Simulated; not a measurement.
Runs of the program on HfS2. The structure is trigonal, space group P-3m1 (No. 164). The conventional cell has a = 3.640 Å, b = 3.640 Å, c = 6.056 Å, α = 90.00°, β = 90.00°, γ = 120.00°. Around Hf (site symmetry -3m) lie 6 S at 2.54 Å. S (site symmetry 3m) has 3 Hf at 2.54 Å as nearest neighbours. The cell is a database's computed one.

```csv
task,level,potentials or basis,spin,cell,k mesh,cutoff (eV),smearing,points for each segment of the path,atoms under strain,gap on the mesh (eV),pressure (GPa),V0 of scaled cells (Å³/atom),relaxed volume (Å³/atom),B0 (GPa),largest force (eV/Å)
relaxation of cell and atoms,BPBE,built-in PAW,off,relaxed,8 × 8 × 5,420,fermi-dirac 0.05 eV,-,-,1.31,0.0,-,34.14,-,-
relaxation of cell and atoms,revPBE+D4,built-in PAW,off,relaxed,8 × 8 × 5,420,fermi-dirac 0.05 eV,-,-,0.90,0.0,-,21.58,-,-
single point,PBE,built-in PAW,off,as given,8 × 8 × 5,250,fermi-dirac 0.05 eV,-,-,(c),1.9,-,-,-,0.23
band structure,PBE,JTH PAW,off,as given,8 × 8 × 5,1230,fermi-dirac 0.05 eV,14,-,(b),1.5,-,-,-,(a)
equation of state,PBE,built-in PAW,"SOC, no magnetisation",as given,8 × 8 × 5,420,fermi-dirac 0.05 eV,-,-,-,-,23.59,-,91,-
elastic constants,PBEsol,built-in PAW,off,as given,7 × 7 × 4,420,fixed,-,relaxed,1.14,-1.4,-,-,-,-
band structure,r2SCAN,built-in PAW,"SOC, no magnetisation",as given,8 × 8 × 5,500,fermi-dirac 0.05 eV,14,-,1.52,0.6,-,-,-,0.06
equation of state,LDA,built-in PAW,off,as given,8 × 8 × 5,420,fermi-dirac 0.05 eV,-,-,-,-,22.21,-,103,-
```

Estimate the missing entries.

(a) 0.17; (b) 1.22; (c) 1.18.

Caveats: spin-orbit coupling is left out, which moves the levels of the heavy elements (some runs); odd divisions of the mesh miss points on the zone boundary, where band edges often lie, so the gap on the mesh can be too wide (some runs); the PAW data sets come from PBE, with cores solved anew for the run's functional, which leaves a small shift of forces and pressure (some runs); this functional lacks dispersion, which binds the layers, so the pressure and a relaxed spacing across them are unreliable (some runs); the plane-wave basis is chosen anew once the cell has moved, so the energies of steps on either side of that aren't comparable (some runs); the cell was scaled at fixed shape and fractional positions, which overstates the stiffness of a crystal with free parameters, most of all of layers and chains (some runs); the volume moved by over 15 % (some runs).

A k mesh can miss the band edges, and rows without SOC leave out spin-orbit coupling on Hf.

The runs don't all hold the same shells in valence.

Timing: 8 timed runs behind this (inputs of 3 atoms) needed 0.98 to 66 s of wall time each (median 22 s), on 2 threads of Intel Xeon Platinum 8488C (Sapphire Rapids). For example: PBE single point, 0.98 s; revPBE+D4 cell relaxation, 9.2 s; LDA equation of state, 13 s; BPBE cell relaxation, 32 s; PBE equation of state with spin-orbit coupling, 59 s; r2SCAN band structure with spin-orbit coupling, 66 s. Launch command of the longest: `dft run input.yaml --threads 2 --pin off --max-ram 5120MiB --backend cpu --events-out ev --progress --plain --runs-dir out`. The times give a sense of scale, and aren't a controlled comparison. The hosts were shared with other jobs. The program was a development build.
